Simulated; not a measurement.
Layered crystal of GeSe, relaxed:

```cif
data_structure
_symmetry_space_group_name_H-M 'Pnma'
_symmetry_Int_Tables_number 62
_cell_length_a 10.9624
_cell_length_b 3.8767
_cell_length_c 4.4288
_cell_angle_alpha 90.000
_cell_angle_beta 90.000
_cell_angle_gamma 90.000
_cell_volume 188.22
loop_
_atom_site_label
_atom_site_type_symbol
_atom_site_symmetry_multiplicity
_atom_site_Wyckoff_symbol
_atom_site_fract_x
_atom_site_fract_y
_atom_site_fract_z
_atom_site_occupancy
Ge1 Ge 4 c 0.37675 0.75000 0.61418 1
Se1 Se 4 c 0.14537 0.75000 0.50219 1
```

Method: DFT PBE+D3(BJ), scalar-relativistic, plane waves, PAW. Settings: cutoff 420 eV, Γ-centred mesh 4×8×6 on the computed 8-atom cell, Gaussian smearing of 0.02 eV; no spin polarisation.

Q: What does it cost to take out one layer and relax it free-standing?

A: 34.0 meV/Å² (146 meV/atom). The layer's area changes by -2.3 %. The gap on the mesh goes from 0.73 eV to 1.36 eV. The layer is isolated along c and computed on a 8×6×1 mesh.

Gaps are read on the k meshes alone.

An atom lies near a switch of its D3 coefficient C6 between reference coordination numbers, so the dispersion energy changes steeply there and can make or shift the minimum.

Of two of the runs behind this (PBE+D3(BJ) cell relaxation; inputs of 4 to 8 atoms), the shorter took 63 s of wall time and the longer 4.3 min, on 2 threads of AMD EPYC 7R43 (Zen 3) or AMD EPYC 9R45 (Zen 5). The hosts were shared with other jobs. The program was a development build.
